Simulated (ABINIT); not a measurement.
Li3ClO:

```xyz
5
Lattice="3.9083 0.0000 0.0000 0.0000 3.9083 0.0000 0.0000 0.0000 3.9083" Properties=species:S:1:pos:R:3 pbc="T T T"
Cl    0.0000    0.0000    0.0000
O     1.9542    1.9542    1.9542
Li    1.9542    1.9542    0.0000
Li    1.9542    0.0000    1.9542
Li    0.0000    1.9542    1.9542
```

The cell comes from a database or a generator and needn't be the stable form of this composition.

```yaml
Program: ABINIT 10.8.3 (patched build)
Task: relaxation of cell and atoms
Functional: PBEsol
Potentials_or_basis: PseudoDojo NC SR PBEsol v0.4.1 standard
Cutoff: 1143 eV
k_mesh: 5 × 5 × 5
Occupations: fermi-dirac, width 0.05 eV
Spin: no spin polarisation
```

At the start: pressure -2.7 GPa; volume 11.94 Å³/atom.

Task: Where does the relaxation end?

Result: Over 5 steps the energy falls by 5.7 meV/atom and the volume is 11.30 Å³/atom (-5.3 %); space group Pm-3m (No. 221, to 0.05 Å).

Step by step:
```csv
step,energy change (eV),largest force (eV/Å),pressure (GPa),volume (Å³)
1,0.0000,0.0000,-2.74,59.70
2,-0.0080,0.0000,-2.36,59.20
3,-0.0284,0.0000,0.19,56.33
4,-0.0285,0.0000,-0.01,56.53
5,-0.0285,0.0000,0.00,56.52
```

Final structure:
```
Cl O Li
1.0
     3.83767    0.00000    0.00000
     0.00000    3.83767    0.00000
     0.00000    0.00000    3.83767
Cl O Li
1 1 3
Direct
  0.00000 0.00000 0.00000
  0.50000 0.50000 0.50000
  0.50000 0.50000 0.00000
  0.50000 0.00000 0.50000
  0.00000 0.50000 0.50000
```

Cost: the PBEsol cell relaxation behind this (5 atoms in its input) took 2.4 min of wall time on one thread of Arm Neoverse V1. The command was `abinit run.abi > log 2>&1`. The host was shared, so the time is rough.
